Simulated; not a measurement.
Crystal: EuGe3Rh.

```
Eu Rh Ge
1.0
    -2.20492    2.20492    5.03500
     2.20492   -2.20492    5.03500
     2.20492    2.20492   -5.03500
Eu Rh Ge
1 1 3
Direct
  0.00196 0.00196 0.00000
  0.34877 0.34877 0.00000
  0.58654 0.58654 0.00000
  0.74427 0.24427 0.50000
  0.24427 0.74427 0.50000
```

The cell is a database's computed one.

```yaml
Program: an electronic-structure code
Task: relaxation of cell and atoms
Functional: BLYP
Potentials_or_basis: built-in PAW
Cutoff: "420 eV (not typed: the program's choice for these potentials)"
k_mesh: 9 × 9 × 9
Occupations: fermi-dirac, width 0.05 eV
Spin: collinear spin, ferromagnetic start
Starting_moments: "[7.0, 0.6, 0.0, 0.0, 0.0] μB"
```

At the start: volume 19.58 Å³/atom.

Question: Where does the relaxation end?

Answer: It ends after 5 steps and the volume is 21.39 Å³/atom (+9.2 %); space group I4mm (No. 107, to 0.05 Å); moment 6.80 μB per cell.

The path:
```csv
step,energy change (eV),largest force (eV/Å),volume (Å³)
1,0.0000,0.1762,97.91
2,-0.1900,0.0966,108.16
3,-0.1941,0.0345,107.11
4,-0.1943,0.0035,106.93
5,-0.1982,0.0036,106.93
```

Final structure:
```
Eu Rh Ge
1.0
    -2.27786    2.27786    5.15194
     2.27786   -2.27786    5.15194
     2.27786    2.27786   -5.15194
Eu Rh Ge
1 1 3
Direct
  0.00194 0.00194 0.00000
  0.34786 0.34786 0.00000
  0.58481 0.58481 0.00000
  0.74560 0.24560 0.50000
  0.24560 0.74560 0.50000
```

Caveat: the plane-wave basis is chosen anew once the cell has moved, so the energies of steps on either side of that aren't comparable; without U or exact exchange the f levels are misplaced, which can close gaps and shift moments and volumes; the PAW data sets come from PBE, with cores solved anew for the run's functional, which leaves a small shift of forces and pressure.

Cost: the BLYP cell relaxation behind this (5 atoms in its input) took 78 s (wall time) on 2 threads of AMD EPYC 9R45 (Zen 5), with a peak memory of 0.95 GiB. Launch command: `dft run input.yaml --threads 2 --pin off --max-ram 5632MiB --backend cpu --events-out ev --progress --plain --runs-dir out`. The host was shared, and the program was a development build.
